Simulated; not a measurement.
Sc₂ZnS₄ (Fd-3m) from a database structure at its r2SCAN geometry, run in a plane-wave code at 2 levels of theory. Calculated for a static, non-magnetic cell.

The HSE06 input:
```yaml
crystal:
  lattice:
    - [0.0, 5.2458042083, 5.2458042083]
    - [5.2458042083, 0.0, 5.2458042083]
    - [5.2458042083, 5.2458042083, 0.0]
  atoms:
    - { symbol: Sc, position: [0.625, 0.125, 0.125] }
    - { symbol: Sc, position: [0.125, 0.625, 0.125] }
    - { symbol: Sc, position: [0.125, 0.125, 0.625] }
    - { symbol: Sc, position: [0.125, 0.125, 0.125] }
    - { symbol: Zn, position: [0.75, 0.75, 0.75] }
    - { symbol: Zn, position: [0.5, 0.5, 0.5] }
    - { symbol: S, position: [0.3613679055, 0.8795440315, 0.8795440315] }
    - { symbol: S, position: [0.8795440315, 0.3613679055, 0.8795440315] }
    - { symbol: S, position: [0.8795440315, 0.8795440315, 0.3613679055] }
    - { symbol: S, position: [0.8795440315, 0.8795440315, 0.8795440315] }
    - { symbol: S, position: [0.8886320945, 0.3704559685, 0.3704559685] }
    - { symbol: S, position: [0.3704559685, 0.8886320945, 0.3704559685] }
    - { symbol: S, position: [0.3704559685, 0.3704559685, 0.8886320945] }
    - { symbol: S, position: [0.3704559685, 0.3704559685, 0.3704559685] }
kpoints:
  mp_grid: { grid: [4, 4, 4] }
  band_path:
    path:
      - [0.0, 0.0, 0.0]
      - [0.5, 0.0, 0.5]
      - [0.625, 0.25, 0.625]
      - [0.375, 0.375, 0.75]
      - [0.5, 0.5, 0.5]
      - [0.5, 0.25, 0.75]
    npoints: 1
hamiltonian:
  xc: hse06
scf:
  occupations: { method: fixed }
  n_extra_bands: 7
output:
  forces: true
  stress: true
  eigenvalues: true
```

Main results, then, where recorded, the levels near the gap in eV from the Fermi energy (columns number the bands from 0), one row a point of the path (Γ, X, U, K, L, W):
```
Crystal: 14 atoms, lattice volume = 288.713 Å³
Symmetry: 48 space group operations
Space group: Fd-3m (ITA 227)
```
```
Basis set: ecut = 420 eV, 5673 PW (Γ)
Bands: 65, of which v1, the nominal top of the filled ones, is band 58 counted from 1 (57 counted from 0)
k-points: 8 of 64
Exchange kernel: α = 0.2500, screened, ω = 0.2079 Å⁻¹, Wigner–Seitz truncation, v(0) = 1046.9254 eV·Å³, q-mesh 4×4×4
hybrid outer 1: dexx = +1.154e-1 eV, tail = 2.07e-4 eV
hybrid outer 2: dexx = +1.630e-5 eV, tail = 9.36e-8 eV, Δε = 5.70e-3 eV, ΔF = 1.20e-3 eV/Å
hybrid outer 3: dexx = +5.647e-9 eV, tail = 4.21e-9 eV, Δε = 1.16e-4 eV, ΔF = 3.01e-5 eV/Å
Free energy (F): -22427.269541 eV
Fermi energy:    6.003765 eV
--- Forces (eV/Å), atoms counted from 1 ---
  atom   1  Sc      0.00000      0.00000      0.00000
  atom   2  Sc      0.00000      0.00000      0.00000
  atom   3  Sc      0.00000      0.00000      0.00000
  atom   4  Sc      0.00000      0.00000      0.00000
  atom   5  Zn      0.00000      0.00000      0.00000
  atom   6  Zn      0.00000      0.00000      0.00000
  atom   7  S       0.10402    -0.10402    -0.10402
  atom   8  S     -0.10402      0.10402    -0.10402
  atom   9  S     -0.10402    -0.10402      0.10402
  atom  10  S       0.10402      0.10402      0.10402
  atom  11  S     -0.10402      0.10402      0.10402
  atom  12  S       0.10402    -0.10402      0.10402
  atom  13  S       0.10402      0.10402    -0.10402
  atom  14  S     -0.10402    -0.10402    -0.10402
--- Stress (GPa, compression-positive) ---
        0.199451       0.000000       0.000000
        0.000000       0.199451       0.000000
        0.000000       0.000000       0.199451
  P = ⅓ Tr σ = 0.1995 GPa (1.995 kbar)
```
```tsv
band_53	band_54	band_55	band_56	band_57	band_58	band_59	band_60
-1.251	-1.251	0.000	0.000	0.000	1.568	2.573	2.573
-1.644	-1.098	-1.098	-0.882	-0.882	2.886	2.886	4.176
-1.353	-1.307	-1.195	-1.019	-0.769	3.166	3.180	3.762
-1.353	-1.307	-1.195	-1.019	-0.769	3.166	3.180	3.762
-1.066	-1.066	-0.890	-0.458	-0.458	3.042	3.321	3.321
-1.586	-1.233	-1.233	-0.990	-0.990	3.444	3.444	3.539
```

With HSE06 the gap is 1.57 eV and direct, at Γ.

PBE0. Against the first input these blocks differ (the band path and keys that only write files left aside):
```yaml
hamiltonian:
  xc: pbe0
```

```
Basis set: ecut = 420 eV, 5673 PW (Γ)
Bands: 65, of which v1, the nominal top of the filled ones, is band 58 counted from 1 (57 counted from 0)
k-points: 8 of 64
Exchange kernel: α = 0.2500, full range, Wigner–Seitz truncation, v(0) = 24229.4155 eV·Å³, q-mesh 4×4×4
hybrid outer 1: dexx = +1.589e-1 eV, tail = 3.00e-4 eV
hybrid outer 2: dexx = +4.547e-5 eV, tail = 1.39e-7 eV, Δε = 8.16e-3 eV, ΔF = 1.15e-3 eV/Å
hybrid outer 3: dexx = +1.249e-8 eV, tail = 1.29e-9 eV, Δε = 1.19e-4 eV, ΔF = 3.75e-5 eV/Å
Free energy (F): -22429.940044 eV
Fermi energy:    5.650862 eV
--- Forces (eV/Å), atoms counted from 1 ---
  atom   1  Sc      0.00000      0.00000      0.00000
  atom   2  Sc      0.00000      0.00000      0.00000
  atom   3  Sc      0.00000      0.00000      0.00000
  atom   4  Sc      0.00000      0.00000      0.00000
  atom   5  Zn      0.00000      0.00000      0.00000
  atom   6  Zn      0.00000      0.00000      0.00000
  atom   7  S       0.09929    -0.09929    -0.09929
  atom   8  S     -0.09929      0.09929    -0.09929
  atom   9  S     -0.09929    -0.09929      0.09929
  atom  10  S       0.09929      0.09929      0.09929
  atom  11  S     -0.09929      0.09929      0.09929
  atom  12  S       0.09929    -0.09929      0.09929
  atom  13  S       0.09929      0.09929    -0.09929
  atom  14  S     -0.09929    -0.09929    -0.09929
--- Stress (GPa, compression-positive) ---
        0.077512       0.000000       0.000000
        0.000000       0.077512       0.000000
        0.000000       0.000000       0.077512
  P = ⅓ Tr σ = 0.0775 GPa (0.775 kbar)
```
```tsv
band_53	band_54	band_55	band_56	band_57	band_58	band_59	band_60
-1.278	-1.278	0.000	0.000	0.000	2.243	3.267	3.267
-1.685	-1.120	-1.120	-0.905	-0.905	3.583	3.583	4.901
-1.383	-1.342	-1.227	-1.042	-0.789	3.870	3.881	4.479
-1.383	-1.342	-1.227	-1.042	-0.789	3.870	3.881	4.479
-1.093	-1.093	-0.914	-0.470	-0.470	3.747	4.030	4.030
-1.620	-1.266	-1.266	-1.016	-1.016	4.154	4.154	4.250
```

PBE0 gives a direct gap of 2.24 eV at Γ. The mean stress, +0.1 GPa, is small, and the program warns that its thresholds are loose for a hybrid's stress.

Totals of different functionals can't be compared.

Wall times with 14 atoms in the input: PBE band structure, 19 s; PBE relaxation, 26 s; r2SCAN relaxation, 31 s; PBE0 single point, 2.9 min; HSE06 single point, 3.4 min. They ran on one NVIDIA H100 GPU, with 2 threads of AMD EPYC 7R13 (Zen 3). The times give a sense of scale, and aren't a controlled comparison. The hosts were shared with other jobs. The program was a development build.
